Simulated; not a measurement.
SrMn2As2:

```xyz
5
Lattice="4.0763 0.0000 0.0000 -2.0382 3.5302 0.0000 0.0000 0.0000 7.3515" Properties=species:S:1:pos:R:3 pbc="T T T"
Sr    0.0000    0.0000    0.0000
As    0.0000    2.3535    2.0734
As    2.0382    1.1767    5.2780
Mn    0.0000    2.3535    4.5014
Mn    2.0382    1.1767    2.8500
```

The cell is a database's computed one.

Base run:

- Program: an electronic-structure code
- Functional: PBEsol
- Potentials or basis: built-in PAW
- Cutoff: 420 eV (not typed: the program's choice for these potentials)
- k mesh: 6 × 6 × 3
- Occupations: fermi-dirac, width 0.05 eV
- Spin: collinear spin, ferromagnetic start
- Starting moments: [0.0, 0.0, 0.0, 2.0, 2.0] μB
- Fixed moment: 4 μB

Its results: pressure -8.0 GPa; site moments Sr -0.04; As -0.11; Mn +2.11 μB; largest force 0.788 eV/Å.

Question: The run is repeated on the same cell with these changes: fixed moment from 4 μB to 6 μB; moments at the start from [0.0, 0.0, 0.0, 2.0, 2.0] to [0.0, 0.0, 0.0, 3.0, 3.0]. What comes out?

Answer: Pressure -3.7 GPa; site moments Sr +0.02; As -0.08; Mn +2.80 μB; largest force 0.180 eV/Å.

Caveats: the total moment is fixed, so each spin has its own Fermi level; only a ferromagnetic start was run, and an antiferromagnetic order may lie lower in energy; the PAW data sets come from PBE, with cores solved anew for the run's functional, which leaves a small shift of forces and pressure; the thresholds are loose for stress.

Of two timed runs behind this (PBEsol single point; inputs of 5 atoms), the shorter took 10 s of wall time and the longer 12 s, on one thread of Intel Xeon at 2.3 GHz. Launch command: `dft run input.yaml --threads 1 --pin off --max-ram 3584MiB --backend cpu --events-out ev --progress --plain --runs-dir out`. The hosts were shared, and the program was a development build.
